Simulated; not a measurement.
**Hf3N4: properties at the relaxed cell**

One table from this session's results is given with a row withheld; the runs are named, their logs left out.

Computed with an electronic-structure code (DFT PBEsol, scalar-relativistic, plane waves, PAW, unless a step's input says otherwise).

## Starting point

The structure is cubic, space group Fd-3m (No. 227). Conventional cell: a = 9.005 Å, b = 9.005 Å, c = 9.005 Å, α = 90.00°, β = 90.00°, γ = 90.00°. Hf (site symmetry -3m) has 6 N at 2.18 Å in its first shell of neighbours. Hf (site symmetry -43m) has 4 N at 2.07 Å in its first shell of neighbours. N (site symmetry 3m) is surrounded by 4 Hf at 2.07 to 2.18 Å.

Structure file:

```cif
data_structure
_symmetry_space_group_name_H-M 'Fd-3m:1'
_symmetry_Int_Tables_number 227
_cell_length_a 9.0046
_cell_length_b 9.0046
_cell_length_c 9.0046
_cell_angle_alpha 90.000
_cell_angle_beta 90.000
_cell_angle_gamma 90.000
_cell_volume 730.12
loop_
_atom_site_label
_atom_site_type_symbol
_atom_site_symmetry_multiplicity
_atom_site_Wyckoff_symbol
_atom_site_fract_x
_atom_site_fract_y
_atom_site_fract_z
_atom_site_occupancy
Hf1 Hf 16 c 0.87500 0.87500 0.12500 1
Hf2 Hf 8 b 0.25000 0.75000 0.25000 1
N1 N 32 e 0.13274 0.13274 0.36726 1
```

It goes back to an entry of the Materials Project, which need not be the stable form.

It is the result of an earlier relaxation at this level (volume 13.04 Å³/atom; gap on the mesh: 0.78 eV).

The first run:

input.yaml

```yaml
crystal:
  lattice:
    - [0.0, 4.4568291714, 4.4568291714]
    - [4.4568291714, 0.0, 4.4568291714]
    - [4.4568291714, 4.4568291714, 0.0]
  atoms:
    - { symbol: Hf, position: [0.625, 0.625, 0.125] }
    - { symbol: Hf, position: [0.625, 0.625, 0.625] }
    - { symbol: Hf, position: [0.25, 0.25, 0.25] }
    - { symbol: Hf, position: [0.625, 0.125, 0.625] }
    - { symbol: Hf, position: [0.0, 0.0, 0.0] }
    - { symbol: Hf, position: [0.125, 0.625, 0.625] }
    - { symbol: "N", position: [0.8672617973, 0.8672617973, 0.3982146081] }
    - { symbol: "N", position: [0.8672617973, 0.3982146081, 0.8672617973] }
    - { symbol: "N", position: [0.3982146081, 0.8672617973, 0.8672617973] }
    - { symbol: "N", position: [0.8672617973, 0.8672617973, 0.8672617973] }
    - { symbol: "N", position: [0.3827382027, 0.3827382027, 0.3827382027] }
    - { symbol: "N", position: [0.8517853919, 0.3827382027, 0.3827382027] }
    - { symbol: "N", position: [0.3827382027, 0.3827382027, 0.8517853919] }
    - { symbol: "N", position: [0.3827382027, 0.8517853919, 0.3827382027] }
basis:
  ecutwfc: 420
kpoints:
  mp_grid: { grid: [6, 6, 6] }
hamiltonian:
  xc: pbesol
scf:
  occupations: { method: gaussian, width: 0.02 }
output:
  forces: true
  stress: true
  eigenvalues: true
relax:
  adjacent_minimum: "off"
  f_tol: 0.01
  max_steps: 30
```

Started as:

```
> dft run input.yaml --threads 4 --pin off --max-ram 10240MiB --backend cpu --events-out ev --progress --plain --runs-dir out
```

Among the steps run: The cell scaled to 0.97 of its volume; Point at V/V0 = 1.03; Volume × 0.94; Volume × 1.06; The cell scaled to 0.91 of its volume; Volume × 1.10; Point at V/V0 = 0.88.

One of the session's tables, all rows but one given; the rest of the session is left out.

It belongs to the step «Fit of the equation of state». 

| volume (Å³/atom) | energy above the lowest point (meV/atom) | pressure (GPa) | gap on the mesh (eV) |
| --- | --- | --- | --- |
| 11.473 | 164.5 | 37.48 | 0.44 |
| 11.865 | ? | ? | ? |
| 12.256 | 36.8 | 15.91 | 0.63 |
| 12.647 | 8.7 | 7.34 | 0.71 |
| 13.038 | 0.0 | -0.02 | 0.78 |
| 13.429 | 8.0 | -6.35 | 0.83 |
| 13.820 | 30.3 | -11.80 | 0.88 |
| 14.342 | 79.0 | -17.90 | 0.94 |

Q: Estimate the row for volume (Å³/atom) = 11.865 from the others.

Worked estimate for «energy above the lowest point (meV/atom)». A straight line through the neighbours (11.473, 164.5) and (12.256, 36.8) gives 164.5 + (36.8 − 164.5) × (11.865 − 11.473) / (12.256 − 11.473) = 100.6; a parabola fitted to 3 rows on both sides gives 88.7.

The run gave: energy above the lowest point (meV/atom): 87.6; pressure (GPa): 25.87; gap on the mesh (eV): 0.55. In «energy above the lowest point (meV/atom)» the line misses by +13.0 and the parabola by +1.1.

Limits of these values: Warnings in the runs' records: stress scf threshold loose.

Wall time of the runs with 14 atoms in the input, where recorded: PBEsol relaxation (7 runs), 6.2 to 8.9 s each; PBEsol cell relaxation, 23 s. They ran on 4 threads of virtual AMD Turin (Zen 5). Each time covers all that its run computed. The hosts were shared with other jobs. The program was a development build.
